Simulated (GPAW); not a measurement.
Set up this calculation in GPAW 26.7.0, as an ASE script.

| Item | Value |
| --- | --- |
| Task | single point |
| Functional | PBE |
| Potentials or basis | GPAW PAW data sets (gpaw-data 1.2.1) |
| Cutoff | 600 eV |
| Basis | pw |
| k mesh | 9 × 9 × 9 |
| Occupations | fermi-dirac, width 0.05 eV |
| Spin | no spin polarisation |
| Maxiter | 150 |

The system is AlPt.

```
Pt Al
1.0
     3.09155    0.00000    0.00000
     0.00000    3.09155    0.00000
     0.00000    0.00000    3.09155
Pt Al
1 1
Cartesian
  1.5458 1.5458 1.5458
  0.0000 0.0000 0.0000
```

Measurements of this composition are mostly on another form, of space group No. 198.

One way to write it, as run:

run.py

```python
from ase import Atoms
from ase.dft.bandgap import bandgap
from ase.io import write
from ase.units import Bohr, GPa
from gpaw import GPAW, PW
from gpaw.elf import elf_from_dft_calculation

atoms = Atoms(['Pt', 'Al'],
              cell=[[3.091546, 0.0, 0.0],
                    [0.0, 3.091546, 0.0],
                    [0.0, 0.0, 3.091546]],
              scaled_positions=[[0.5, 0.5, 0.5],
                                [0.0, 0.0, 0.0]],
              pbc=True)

calc = GPAW(mode=PW(600),
            xc='PBE',
            kpts={'size': (9, 9, 9), 'gamma': True},
            occupations={'name': 'fermi-dirac', 'width': 0.05},
            nbands=20,
            convergence={'density': 1e-05, 'energy': 1e-05},
            maxiter=150,
            txt='gpaw.txt')
atoms.calc = calc
energy = atoms.get_potential_energy()
forces = atoms.get_forces()
stress = atoms.get_stress()
calc.write('gs.gpw')
write('result.traj', atoms)
print(f'Energy: {energy:.6f} eV')
print('Forces (eV/A):')
print(forces.round(4))
print('Stress (GPa):', (stress / GPa).round(3))
print('Fermi level:', round(calc.get_fermi_level(), 4), 'eV')
print(f'Gap: {bandgap(calc)[0]:.4f} eV, direct: {bandgap(calc, direct=True)[0]:.4f} eV')

# fields on the real-space grid
write('density.cube', atoms, data=calc.get_pseudo_density() * Bohr**3)
write('potential.cube', atoms, data=calc.get_electrostatic_potential())
write('elf.cube', atoms, data=elf_from_dft_calculation(calc).data)
```

Potentials or basis: GPAW PAW data sets (gpaw-data 1.2.1), pw.

Run with:

```sh
$ OMP_NUM_THREADS=1 python run.py
```

It gave:

```json
{
 "Pressure": "0.2 GPa",
 "Band gap on the k mesh": "none (metal or under the smearing width)"
}
```

Run time: 13 s on 1 thread of Arm Neoverse V2, with other jobs on the host, peak memory 0.14 GiB.
